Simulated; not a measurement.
# HfSeS: the cost of one run

Program: an electronic-structure code. Level of theory: DFT r2SCAN, scalar-relativistic, plane waves, PAW. These are calculated values, not measurements.

1 further run of the same task is left out (it didn't finish).

### 1 The system as given

Symmetry: P3m1, No. 156, trigonal system. The conventional cell has a = 3.702 Å, b = 3.702 Å, c = 6.283 Å, α = 90.00°, β = 90.00°, γ = 120.00°. Around Hf (site symmetry 3m) lie 3 S at 2.54 Å and 3 Se at 2.67 Å. Around Se (site symmetry 3m) lie 3 Hf at 2.67 Å. Around S (site symmetry 3m) lie 3 Hf at 2.54 Å.

As a file:

```cif
data_structure
_symmetry_space_group_name_H-M 'P 1'
_symmetry_Int_Tables_number 1
_cell_length_a 3.7020
_cell_length_b 3.7020
_cell_length_c 6.2832
_cell_angle_alpha 90.000
_cell_angle_beta 90.000
_cell_angle_gamma 120.000
_cell_volume 74.57
loop_
_atom_site_label
_atom_site_type_symbol
_atom_site_fract_x
_atom_site_fract_y
_atom_site_fract_z
_atom_site_occupancy
Hf1 Hf 0.66667 0.33333 0.98812 1
Se1 Se 0.00000 0.00000 0.24248 1
S1 S 0.33333 0.66667 0.76939 1
```

Source of the structure: the Materials Project (structure only).

### 2 A first look at the start

input.yaml

```yaml
crystal:
  lattice:
    - [3.7020407655, 0.0, 0.0]
    - [-1.8510203827, 3.2060613488, 0.0]
    - [0.0, 0.0, 6.2831612907]
  atoms:
    - { symbol: Hf, position: [0.66666667, 0.33333333, 0.98812109] }
    - { symbol: Se, position: [0.0, 0.0, 0.24248426] }
    - { symbol: S, position: [0.33333333, 0.66666667, 0.76939465] }
basis:
  ecutwfc: 500
kpoints:
  mp_grid: { grid: [6, 6, 4] }
hamiltonian:
  xc: r2scan
scf:
  occupations: { method: gaussian, width: 0.1 }
output:
  forces: true
  stress: true
  eigenvalues: true
```

The run is started by

```
$ dft run input.yaml --threads 1 --pin off --max-ram 1228MiB --backend cpu --events-out ev --progress --plain --runs-dir out
```

What time and memory should one allow on 1 thread of an x86-64 CPU, shared host?

About 10 s, with a peak of 0.62 GiB.
